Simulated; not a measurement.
## Trial structures of Cs₂PdF₆

Cs₂PdF₆ was placed in 4 structures, taken from a database of computed structures, borrowed from other compounds or built from prototypes, and relaxed with PBEsol and then r2SCAN+rVV10, symmetry kept. Energies are static, from a final single point; gaps are the least over its mesh and special points. Computed values for non-magnetic cells; some structures come from databases, others from prototypes and may be hypothetical.

```tsv
start	ends in	volume (Å³/atom)	energy, r2SCAN+rVV10 (meV/atom)	gap, r2SCAN+rVV10 (eV)	shaken (PBEsol)
Li2ZrF6 type (No. 162)	P-31m	20.80	107	2.79	not tested
Ba2SrI6 type (No. 189)	P-62m	16.69	694	metal	not tested
Ce2ZrO6 type (No. 71)	Immm	18.72	370	metal	not tested
database cell Fm-3m (9 atoms)	Fm-3m	19.38	0	2.77	not tested
```
Energies count from the lowest cell; the last column tells what a randomly displaced small cell does when relaxed without symmetry, which tests only the distortions that fit it.

Of the symmetric cells the lowest is the one started from database cell Fm-3m (9 atoms), which ends in Fm-3m (No. 225), 107 meV an atom below the next (Li2ZrF6 type (No. 162)). Other structures, not tried here, could lie lower.

The cells in order of energy (the first three):
- database cell Fm-3m (9 atoms): Fm-3m, 19.38 Å³ an atom. Cs has 12 F at 3.15 Å; Pd has 6 F at 1.92 Å; F has 1 Pd at 1.92 Å and 4 Cs at 3.15 Å.
- Li2ZrF6 type (No. 162): P-31m, 20.80 Å³ an atom. Cs has 6 F at 2.93 Å; Pd has 6 F at 1.92 Å; F has 1 Pd at 1.92 Å and 2 Cs at 2.93 Å.
- Ce2ZrO6 type (No. 71): Immm, 18.72 Å³ an atom. Cs is surrounded by 8 F at 2.94–3.01 Å; Pd is surrounded by 8 F at 1.94–2.36 Å; F is surrounded by 1 Pd at 1.94 Å and 3 Cs at 2.94–3.01 Å; F is surrounded by 1 F at 2.32 Å and 2 Pd at 2.36 Å and 2 Cs at 2.94 Å.

The lowest symmetric cell:
```
CELL_PARAMETERS angstrom
0.00000 4.43440 4.43440
4.43440 0.00000 4.43440
4.43440 4.43440 0.00000
ATOMIC_POSITIONS crystal
Cs 0.25000 0.25000 0.25000
Cs 0.75000 0.75000 0.75000
Pd 0.00000 0.00000 0.00000
F 0.21635 0.78365 0.21635
F 0.21635 0.78365 0.78365
F 0.78365 0.21635 0.21635
F 0.78365 0.78365 0.21635
F 0.21635 0.21635 0.78365
F 0.78365 0.21635 0.78365
```

Spin-orbit coupling is left out.

Wall times with 9 atoms in the input: r2SCAN+rVV10 single point (4 runs), 12 to 49 s each; r2SCAN+rVV10 relaxation (4 runs), 25 s to 2.3 min each; PBEsol relaxation (4 runs), 4.8 s to 1.9 min each. They ran on 4 threads of various Arm Neoverse and Intel Xeon processors. Launch command: `dft run input.yaml --threads 4 --pin off --max-ram 4608MiB --backend cpu --events-out ev --progress --plain --runs-dir out`. The times give a sense of scale, and aren't a controlled comparison. The hosts were shared with other jobs. The program was a development build.
